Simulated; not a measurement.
## Straining RhPb

These are results of an electronic-structure code, DFT PBEsol, scalar-relativistic, plane waves, PAW, not measurements. Run with 420 eV cutoff, 6×6×8 k-mesh, Gaussian smearing of 0.10 eV, no spin polarisation.

Reference structure (relaxed):

```xyz
6
Lattice="5.6628 0.0000 0.0000 -2.8314 4.9041 0.0000 0.0000 0.0000 4.4427" Properties=species:S:1:pos:R:3 pbc="T T T"
Rh    2.8314    0.0000    0.0000
Rh    1.4157    2.4520    0.0000
Rh   -1.4157    2.4520    0.0000
Pb    0.0000    3.2694    2.2214
Pb    2.8314    1.6347    2.2214
Pb    0.0000    0.0000    0.0000
```

Deformation: shear that moves c along a by the strain times its height over the a-b plane, the cell held and the atoms relaxed, all within the symmetry that the strain leaves. Energies are extrapolated to zero smearing. Stress is positive in compression, on the Cartesian axes of the cell above.

Spin–orbit coupling is left out, which can shift energies with elements as heavy as these.

```tsv
strain (%)	ΔE (meV/atom)	a (Å)	b (Å)	c (Å)	σxx (GPa)	σyy (GPa)	σzz (GPa)	σyz (GPa)	σxz (GPa)	σxy (GPa)
+0.0	0.0	5.663	5.663	4.443	0.00	0.00	0.00	0.00	0.00	0.00
+2.0	1.3	5.663	5.663	4.444	0.00	0.01	0.09	0.00	-1.00	0.00
+4.0	5.1	5.663	5.663	4.446	-0.02	0.05	0.35	0.00	-2.02	0.00
+6.0	11.5	5.663	5.663	4.451	-0.03	0.11	0.77	0.00	-3.03	0.00
+8.0	20.6	5.663	5.663	4.457	-0.05	0.21	1.33	0.00	-4.03	0.00
+12.0	46.3	5.663	5.663	4.475	-0.13	0.52	2.90	0.00	-5.90	0.00
```

Wall-clock times with 6 atoms in the input, where recorded: PBEsol single point, 14 s; PBEsol relaxation (5 runs), 62 s to 2.7 min each. They ran on one thread of Arm Neoverse V1. Launch command: `dft run input.yaml --threads 1 --pin off --max-ram 2560MiB --backend cpu --events-out ev --progress --plain --runs-dir out`. This isn't a like-for-like benchmark. The hosts were shared with other jobs. The program was a development build.
